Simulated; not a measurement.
Free-standing sheet of NiO₂, relaxed with PBE+U+D3(BJ):

```
CELL_PARAMETERS angstrom
2.80487 0.00000 0.00000
-1.40244 2.42907 0.00000
0.00000 0.00000 29.81921
ATOMIC_POSITIONS crystal
O 0.99739 0.99479 0.46783
Ni 0.33073 0.66145 0.50000
O 0.66406 0.32812 0.53217
```

Theory: DFT PBE+U+D3(BJ), scalar-relativistic, plane waves, PAW. Plane waves to 420 eV, a k mesh through Γ of 12×12×1 on the computed 3-atom cell and Gaussian smearing (0.02 eV); U_eff Ni 6.20 eV on the d shells (Löwdin-orthogonalised atomic orbitals); no spin polarisation. The sheet is isolated along c (Coulomb cut-off).

```json
{"Band gap on the sampled k points": "1.86 eV", "Least direct gap": "1.92 eV", "Ionisation potential from the Kohn-Sham band edge": "8.76 eV", "Electron affinity from the Kohn-Sham band edge": "6.90 eV"}
```

Question: What does r2SCAN give at the same atoms (12×12×1 mesh, 500 eV)?

Answer: Band gap on the sampled k points 1.78 eV; least direct gap 1.99 eV; ionisation potential from the Kohn-Sham band edge 8.83 eV; electron affinity from the Kohn-Sham band edge 7.05 eV.

Cost: 2 runs of about 2.1 core-minutes in all, on Intel Xeon Platinum 8488C (Sapphire Rapids) (shared hosts).